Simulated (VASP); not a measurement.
# Input and output of a VASP r²SCAN single-point calculation on Na₂PdC₂ (strained database structure)

INCAR

```
ISMEAR = 0
NELM = 120
LREAL = .FALSE.
LASPH = .TRUE.
SIGMA = 0.01
ALGO = Normal
NSW = 0
LWAVE = .FALSE.
ENCUT = 520
LCHARG = .FALSE.
IBRION = -1
PREC = Accurate
NBANDS = 24
ISIF = 2
EDIFF = 1E-7
METAGGA = R2SCAN
```

KPOINTS

```
KPOINTS created by Atomic Simulation Environment
0
Gamma
6 6 6
0 0 0
```

KPOINTS_OPT

```
special points
7
Reciprocal
0.0000000000 0.0000000000 0.0000000000 1
0.5000000000 0.0000000000 0.0000000000 1
0.3333333333 0.3333333333 0.0000000000 1
0.0000000000 0.0000000000 0.5000000000 1
0.5000000000 0.0000000000 0.5000000000 1
0.3333333333 0.3333333333 0.5000000000 1
0.0000000000 0.5000000000 0.5000000000 1
```

POSCAR

```
Na Pd C
 1.0000000000000000
     4.3417900889075653    0.0000000000288676    0.0000000000000000
    -2.1708950444787827    3.7601005148790141    0.0000000000000000
     0.0000000000000000    0.0000000000000000    5.1401929618000004
 Na  Pd  C
   2   1   2
Cartesian
 -0.0000000000166666  2.5067336765956321  3.6781777343664084
  2.1708950444454498  1.2533668383122498  1.4620152274335925
  0.0000000000000000  0.0000000000000000  0.0000000000000000
 -0.0000000000000000 -0.0000000000000000  3.1942692198019387
  0.0000000000000000  0.0000000000000000  1.9459237419980624
```

VASP ran with the recommended PBE PAW datasets (32 valence electrons in the cell).

Command

```
mpirun -np 1 vasp_std
```

From OUTCAR

```
k-points           NKPTS =     34   k-points in BZ     NKDIM =     34   number of bands    NBANDS=     24

   NELECT =      32.0000    total number of electrons

   dimension x,y,z NGX =    32 NGY =   32 NGZ =   40
   dimension x,y,z NGXF=    64 NGYF=   64 NGZF=   80

  energy-cutoff  :      520.00
  volume of cell :       83.92
      direct lattice vectors                 reciprocal lattice vectors
     4.341790089  0.000000000  0.000000000     0.230319748  0.132975169  0.000000000
    -2.170895044  3.760100515  0.000000000    -0.000000000  0.265950337  0.000000000
     0.000000000  0.000000000  5.140192962     0.000000000  0.000000000  0.194545226

 k-points in reciprocal lattice and weights: KPOINTS created by Atomic Simulation Env
   0.00000000  0.00000000  0.00000000       0.005
   0.16666667  0.00000000  0.00000000       0.028
   0.33333333  0.00000000  0.00000000       0.028
   0.50000000 -0.00000000  0.00000000       0.014
   0.16666667  0.16666667  0.00000000       0.028
   0.33333333  0.16666667  0.00000000       0.056
   0.33333333  0.33333333  0.00000000       0.009
   0.00000000  0.00000000  0.16666667       0.009
   ...

 E-fermi :   1.9935

 k-point     1 :       0.0000    0.0000    0.0000
  band No.  band energies     occupation
      1     -22.0672      2.00000
      2     -22.0233      2.00000
      3     -22.0167      2.00000
      4     -22.0164      2.00000
      5     -21.9982      2.00000
      6     -21.9979      2.00000
      7     -12.6048      2.00000
      8      -3.9460      2.00000
      9      -3.5573      2.00000
     10      -0.7397      2.00000
     11      -0.7397      2.00000
     12      -0.3035      2.00000
     13      -0.2950      2.00000
     14      -0.2950      2.00000
     15       0.4997      2.00000
     16       0.4997      2.00000
     17       6.8867      0.00000
     18       8.6082      0.00000
     19       8.6082      0.00000
     20       8.9789      0.00000
     21       9.6301      0.00000
     22      10.8795      0.00000
     23      10.8799      0.00000
     24      11.4343      0.00000

 k-point     2 :       0.1667    0.0000    0.0000
  band No.  band energies     occupation
      1     -22.0648      2.00000
      2     -22.0284      2.00000
      3     -22.0184      2.00000
      4     -22.0156      2.00000
      5     -22.0009      2.00000
      6     -21.9975      2.00000
      7     -12.5770      2.00000
      8      -3.9284      2.00000
      9      -3.5035      2.00000
     10      -1.1568      2.00000
     11      -0.7823      2.00000
     12      -0.3500      2.00000
     13      -0.3028      2.00000
     14       0.1608      2.00000
     15       0.5045      2.00000
     16       0.5729      2.00000
     17       7.2854      0.00000
     18       7.9101      0.00000
     19       8.1039      0.00000
     20       8.5733      0.00000
     21       9.5138      0.00000
     22      10.3204      0.00000
     23      11.0358      0.00000
     24      11.7687      0.00000

 k-point     3 :       0.3333    0.0000    0.0000
  band No.  band energies     occupation
      1     -22.0588      2.00000
      2     -22.0384      2.00000
      3     -22.0216      2.00000
      4     -22.0180      2.00000
      5     -22.0040      2.00000
      6     -21.9964      2.00000
      7     -12.5211      2.00000
      8      -3.8906      2.00000
      9      -3.3903      2.00000
     10      -1.6084      2.00000
     11      -0.8623      2.00000
     12      -0.4653      2.00000
     13      -0.3184      2.00000
     14       0.2796      2.00000
     15       0.7227      2.00000
     16       1.1355      2.00000
     17       5.9870      0.00000
     18       7.3577      0.00000
     19       8.3103      0.00000
     20       8.5074      0.00000
     21       9.2993      0.00000
     22       9.4651      0.00000
     23      11.1818      0.00000
     24      12.4487      0.00000

 k-point     4 :       0.5000   -0.0000    0.0000
  band No.  band energies     occupation
      1     -22.0533      2.00000
      2     -22.0459      2.00000
      3     -22.0231      2.00000
      4     -22.0202      2.00000
      5     -22.0044      2.00000
      6     -21.9961      2.00000
      7     -12.4929      2.00000
      8      -3.8699      2.00000
      9      -3.3304      2.00000
     10      -1.7877      2.00000
     11      -0.9002      2.00000
     12      -0.5260      2.00000
     13      -0.3261      2.00000
     14       0.2374      2.00000
     15       0.8001      2.00000
     16       1.7096      2.00000
     17       4.9789      0.00000
     18       7.1531      0.00000
     19       8.3526      0.00000
     20       8.4770      0.00000
     21       9.1065      0.00000
     22      10.2927      0.00000
     23      10.3422      0.00000
     24      12.9532      0.00000

 k-point     5 :       0.1667    0.1667    0.0000
  band No.  band energies     occupation
      1     -22.0606      2.00000
      2     -22.0347      2.00000
      3     -22.0246      2.00000
      4     -22.0138      2.00000
      5     -22.0037      2.00000
      6     -21.9971      2.00000
      7     -12.5352      2.00000
      8      -3.9007      2.00000
      9      -3.4196      2.00000
     10      -1.4669      2.00000
     11      -0.9139      2.00000
     12      -0.4231      2.00000
     13      -0.3268      2.00000
     14       0.4592      2.00000
     15       0.5118      2.00000
     16       0.9361      2.00000
     17       6.6650      0.00000
     18       7.4757      0.00000
     19       8.1797      0.00000
     20       8.4178      0.00000
     21       8.4939      0.00000
     22      10.5624      0.00000
     23      11.0387      0.00000
     24      12.2182      0.00000

 k-point     6 :       0.3333    0.1667    0.0000
  band No.  band energies     occupation
      1     -22.0541      2.00000
      2     -22.0432      2.00000
      3     -22.0306      2.00000
      4     -22.0132      2.00000
      5     -22.0051      2.00000
      6     -21.9968      2.00000
      7     -12.4931      2.00000
      8      -3.8709      2.00000
      9      -3.3316      2.00000
     10      -1.6712      2.00000
     11      -1.0855      2.00000
     12      -0.4910      2.00000
     13      -0.3594      2.00000
     14       0.4050      2.00000
     15       0.7099      2.00000
     16       1.6097      2.00000
     17       5.4468      0.00000
     18       6.9699      0.00000
     19       7.8290      0.00000
     20       8.2449      0.00000
     21       9.2923      0.00000
     22      10.1799      0.00000
     23      11.1556      0.00000
     24      13.0944      0.00000

 k-point     7 :       0.3333    0.3333    0.0000
  band No.  band energies     occupation
      1     -22.0481      2.00000
      2     -22.0481      2.00000
      3     -22.0363      2.00000
      4     -22.0081      2.00000
      5     -22.0081      2.00000
      6     -21.9973      2.00000
      7     -12.4793      2.00000
      8      -3.8615      2.00000
      9      -3.3023      2.00000
     10      -1.4597      2.00000
     11      -1.4597      2.00000
     12      -0.4416      2.00000
     13      -0.4416      2.00000
     14       0.6071      2.00000
     15       0.6071      2.00000
     16       1.8256      2.00000
     17       5.8727      0.00000
     18       5.8728      0.00000
     19       7.8411      0.00000
     20       7.8411      0.00000
     21      10.1404      0.00000
     22      10.1406      0.00000
     23      11.3292      0.00000
     24      12.2285      0.00000

 k-point     8 :       0.0000    0.0000    0.1667
  band No.  band energies     occupation
      1     -22.0651      2.00000
      2     -22.0257      2.00000
      3     -22.0159      2.00000
      4     -22.0156      2.00000
      5     -21.9990      2.00000
      6     -21.9987      2.00000
      7     -12.5662      2.00000
      8      -4.9664      2.00000
      9      -2.3901      2.00000
     10      -1.2697      2.00000
     11      -1.2697      2.00000
     12      -0.2815      2.00000
     13       0.4271      2.00000
     14       0.4271      2.00000
     15       0.5217      2.00000
     16       0.5217      2.00000
     17       6.6395      0.00000
     18       7.7896      0.00000
     19       7.7896      0.00000
     20       8.6335      0.00000
     21      10.1920      0.00000
     22      10.9206      0.00000
     23      10.9210      0.00000
     24      12.1967      0.00000

 ...

  Total        1.0910895      1.0910895      5.2042613      0.0000000     -0.0000000      0.0000000
  in kB       20.8316307     20.8316307     99.3623787      0.0000000     -0.0000000      0.0000000
  external PRESSURE =      47.0085467 kB  Pullay stress =       0.0000000 kB

 POSITION                                       TOTAL-FORCE (eV/Angst)
 -----------------------------------------------------------------------------------
     -0.00000      2.50673      3.67818         0.000000     -0.000000     -0.001513
      2.17090      1.25337      1.46202        -0.000000      0.000000      0.001513
      0.00000      0.00000      0.00000        -0.000000      0.000000      0.000000
      0.00000      0.00000      3.19427        -0.000000      0.000000      0.308622
      0.00000      0.00000      1.94592        -0.000000     -0.000000     -0.308622
 -----------------------------------------------------------------------------------
    total drift:                               -0.000000      0.000000     -0.000000

  FREE ENERGIE OF THE ION-ELECTRON SYSTEM (eV)
  ---------------------------------------------------
  free  energy   TOTEN  =       -50.0978755887 eV

  energy  without entropy=      -50.0978755887  energy(sigma->0) =      -50.09787559
```

| Property | Result |
| --- | --- |
| gap between bands v and c | 0.88 eV |
| least direct gap | 0.97 eV |
| pressure | 4.7 GPa |
| largest force | 0.31 eV/Å |

Band v is the last that the valence electrons fill when counted band by band, and c is the next.

The run took about 2.4 min on one core of a shared host (Intel Xeon Platinum 8488C) and held 0.26 GiB at most.
